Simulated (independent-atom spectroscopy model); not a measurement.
Calculated thin-foil intensities (RBEB ionisation, xraylib yields and rates) for an ideal detector. Only a fixed set of main lines is modelled (Kα, Kβ; from Sc Lℓ, Lη, Lα, Lβ1-4,6,15, Lγ1-3; from Gd Mα and Mβ, which are rough), and Siegbahn partners within 80 eV are merged at their weighted mean. Lines under 0.5 % are left out. Conditions: 60 keV beam, spectrum up to 40 keV.

Question: Which composition gives this spectrum?

```csv
energy (keV),relative intensity
0.615,3.1
0.628,0.81
0.705,28.7
0.718,8.2
0.792,1.6
2.622,100.0
2.816,8.1
6.400,30.2
7.058,4.1
```

In this model the signal per atom, relative to the largest, is 0.906 for the peak at 6.400, 1.00 for the peak at 2.622.

A. FeCl₃
B. Fe₂Cl₃
C. FeCl₄
D. Fe₂Cl

Answer: A. Assignments: 0.615 Fe Lℓ, 0.628 Fe Lη, 0.705 Fe Lα1,2, 0.718 Fe Lβ1, 0.792 Fe Lβ3,4, 2.622 Cl Kα1,2, 2.816 Cl Kβ1,3, 6.400 Fe Kα1,2, 7.058 Fe Kβ1,3. Intensity over signal per atom gives Fe 30.2/0.906 ≈ 33, Cl 100.0/1.00 ≈ 100, in the ratio 1 : 3.
